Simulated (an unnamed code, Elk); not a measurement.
PtRh: Fourier components of the all-electron density

```xyz
2
Lattice="1.3703 0.7911 4.4762 -1.3703 0.7911 4.4762 0.0000 -1.5822 4.4762" Properties=species:S:1:pos:R:3 pbc="T T T"
Rh    0.0000    0.0000    6.7144
Pt    0.0000    0.0000    0.0000
```

Atoms are numbered in the order listed.

Structure from Materials Project entry mp-1219734 (possibly hypothetical), not relaxed further.

Spin polarisation is left out, and whether a magnetic state lies lower isn't shown here.

Spin–orbit coupling is left out, though it moves levels of the heavy atoms by tenths of an eV or more.

These are results of DFT, PBE, all-electron APW+lo, Dirac cores, scalar-relativistic bands in Elk 11.2.3 with local patches, not measurements.

The runs use a Γ-centred 12×12×12 k mesh, Fermi–Dirac smearing of 0.0272 eV, R·Kmax = 8 on the mean sphere radius, lmax = 10, no spin polarisation; the unnamed code's LAPW agrees with Elk's plain run of this crystal in finding no gap (where the two part, Elk's levels and gaps are left out).

|F| is in electrons for the cell listed above (2 atoms), for atoms at rest (no thermal factor, no anomalous dispersion); h k l refer to that cell's reciprocal vectors, one member of each set of equal d and |F|.

| h k l | count | d (Å) | sin θ/λ (1/Å) | F modulus (e) |
| --- | --- | --- | --- | --- |
| 1 1 1 | 2 | 4.4762 | 0.112 | 31.95 |
| 0 0 1 | 6 | 2.3371 | 0.214 | 29.88 |
| 2 2 2 | 2 | 2.2381 | 0.223 | 98.70 |
| 1 1 0 | 6 | 2.2377 | 0.223 | ? |
| 1 2 1 | 6 | 1.9380 | 0.258 | 94.17 |
| 2 1 2 | 6 | 1.7785 | 0.281 | 28.31 |
| 3 3 3 | 2 | 1.4921 | 0.335 | ? |
| 2 2 3 | 6 | 1.4919 | 0.335 | 27.04 |
| 3 3 2 | 6 | 1.3705 | 0.365 | ? |
| 1 -1 0 | 6 | 1.3703 | 0.365 | 81.87 |
| 2 0 1 | 12 | 1.3102 | 0.382 | 25.93 |
| 1 -1 1 | 6 | 1.1821 | 0.423 | 24.94 |

Q: Fill in the row 1 1 0.

A: |F| = 98.68 e.

Q: Fill in the row 3 3 2.

A: |F| = 81.89 e.

Q: Fill in the row 3 3 3.

A: |F| = 27.05 e.

Q: What is F(000)?

A: The number of electrons in the cell, 123.

Wall-clock times with 2 atoms in the input: unnamed code, 3.1 min on one thread of Arm Neoverse V1. The times give a sense of scale. Some hosts were shared, so the times are rough. The unnamed code was a development build.
